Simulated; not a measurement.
Y$_{2}$In (P6_3/mmc)

Computed with DFT PBEsol, scalar-relativistic, plane waves, PAW.

Cutoff 420 eV; k points 12×12×6 on the computed 6-atom cell (Γ-centred); Gaussian smearing, width 0.10 eV; no spin polarisation.

The structure is relaxed at this level of theory with its symmetry kept. Whether it is the stable form of this composition wasn't checked.

```xyz
6
Lattice="5.3273 0.0000 0.0000 -2.6637 4.6136 0.0000 0.0000 0.0000 6.6527" Properties=species:S:1:pos:R:3 pbc="T T T"
Y     0.0000    3.0757    4.9895
Y     2.6637    1.5379    1.6632
Y     0.0000    0.0000    0.0000
Y     0.0000    0.0000    3.3264
In    0.0000    3.0757    1.6632
In    2.6637    1.5379    4.9895
```

| Property | Result |
| --- | --- |
| Space group | P6_3/mmc (No. 194) |
| Volume per atom | 27.25 Å³ |
| Formation energy from the elements' standard states (uncorrected) | -0.434 eV/atom |
| Kohn–Sham band gap | none (metal) |
| Density of states at the Fermi level | 11.71 states/eV per cell |
| Löwdin character within 0.5 eV of the Fermi level | Y 4d 85 %, In 5p 9 % |
| Bulk modulus | 58 GPa |
| Its pressure derivative | 3.9 |
| Bader charges (e) | Y (2 in the cell) 1.11, Y (2 in the cell) 0.91, In (2 in the cell) -2.02 |

Cost: 6 runs of about 12 core-minutes in all, on Arm Neoverse V1 (shared hosts).